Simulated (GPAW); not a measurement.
TePtSe:

```
CELL_PARAMETERS angstrom
3.90767 0.00000 0.00000
-1.95383 3.38414 0.00000
0.00000 0.00000 5.34241
ATOMIC_POSITIONS crystal
Pt 0.33333 0.66667 0.99249
Te 0.00000 0.00000 0.25261
Se 0.66667 0.33333 0.75490
```

The cell comes from a database or a generator and needn't be the stable form of this composition.

* Program: GPAW 26.7.0
* Task: relaxation of cell and atoms
* Functional: LDA
* Potentials or basis: the program's PAW data sets (release 1.2.1) made for this functional
* Cutoff: 600 eV
* Basis: pw
* k mesh: 8 × 8 × 5
* Occupations: fermi-dirac, width 0.05 eV
* Spin: no spin polarisation

At the start: pressure -5.1 GPa; volume 23.55 Å³/atom.

Problem. How do energy, volume and symmetry change on relaxing?

Solution. Over 13 steps the energy falls by 39.3 meV/atom and the volume is 21.17 Å³/atom (-10.1 %); space group P3m1 (No. 156, to 0.05 Å).

The path:
| step | energy change (eV) | largest force (eV/Å) | pressure (GPa) | volume (Å³) |
| --- | --- | --- | --- | --- |
| 1 | 0.0000 | 0.2632 | -5.13 | 70.65 |
| 2 | -0.0225 | 0.1034 | -3.90 | 69.89 |
| 3 | -0.0499 | 0.3719 | -0.18 | 67.73 |
| 4 | -0.0533 | 0.3432 | -0.18 | 67.58 |
| 5 | -0.0904 | 0.3719 | 0.80 | 63.91 |
| 6 | -0.0949 | 0.2961 | 0.15 | 64.25 |
| 7 | -0.1045 | 0.1862 | -0.60 | 64.29 |
| 8 | -0.1096 | 0.2084 | -0.44 | 63.94 |
| 9 | -0.1121 | 0.2025 | -0.02 | 63.64 |
| 10 | -0.1144 | 0.2051 | 0.36 | 63.40 |
| 11 | -0.1166 | 0.1336 | 0.51 | 63.30 |
| 12 | -0.1176 | 0.0420 | 0.29 | 63.39 |
| 13 | -0.1178 | 0.0085 | 0.07 | 63.50 |

Final structure:
```
Pt Te Se
1.0
     3.88326    0.00000    0.00000
    -1.94163    3.36300    0.00000
     0.00000    0.00000    4.86256
Pt Te Se
1 1 1
Direct
  0.33333 0.66667 0.99145
  0.00000 0.00000 0.27159
  0.66667 0.33333 0.73696
```

Caveat: the real-space grid changes only in steps as the cell moves.

Time and hardware: the LDA cell relaxation behind this (3 atoms in its input) needed 8.4 min of wall time on one thread of Arm Neoverse V2. The host was shared with other jobs, which can slow a run.
